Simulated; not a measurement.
## Deforming TlI

```
Tl I
1.0
     4.19800    0.00000    0.00000
     0.00000    4.19800    0.00000
     0.00000    0.00000    4.19800
Tl I
1 1
Direct
  0.00000 0.00000 0.00000
  0.50000 0.50000 0.50000
```

Atoms are numbered in the order listed.

The cell is COD entry 9008795, as deposited and not checked against the literature; nothing was relaxed.

No spin–orbit coupling, which matters for the heavy atoms here.

Computed with DFT, PBE, all-electron LAPW, scalar-relativistic.

The runs use a Γ-centred 6×6×6 k mesh, Fermi–Dirac smearing of 0.03 eV, basis error target 0.5 meV/atom, no spin polarisation.

The unchanged cell is at 1.21 GPa.

x, y and z are the Cartesian axes of the cell as listed; fractional coordinates follow a strain, and an engineering shear is twice the off-diagonal strain component.

With z strained by -1.5 % at fixed volume: energy change under 1 meV/atom; stress change (xx, yy, zz, yz, xz, xy) -0.19, -0.19, 0.38, 0.00, 0.00, 0.00 GPa, compression positive; gap on the k mesh 1.62 → 1.55 eV.

With this change (xy engineering shear strain of -1.5 %), what becomes of the energy and stress and gap?

Energy change under 1 meV/atom; stress change (xx, yy, zz, yz, xz, xy) 0.01, 0.01, 0.01, 0.00, 0.00, 0.11 GPa, compression positive; gap on the k mesh 1.62 → 1.57 eV.

With this change (atom 1 (Tl) moved by (0.0000, 0.0000, 0.0800) Å), what becomes of the energy and stress and forces and gap?

Energy change under 1 meV/atom; stress change (xx, yy, zz, yz, xz, xy) 0.03, 0.03, 0.03, 0.00, 0.00, 0.00 GPa, compression positive; change of the force on Tl1 (0.000, 0.000, -0.023) eV/Å; gap on the k mesh 1.62 → 1.62 eV.

Time and hardware: 4 timed runs behind this (inputs of 2 atoms) needed 9.6 to 26 s of wall time each, on one thread of AMD EPYC 7R43 (Zen 3) or Arm Neoverse V1. Launch command: `dft run input.yaml --threads 1 --pin off --max-ram 2048MiB --backend cpu --events-out ev --progress --plain --runs-dir out`. The hosts were shared, so the times are rough. The program was a development build.
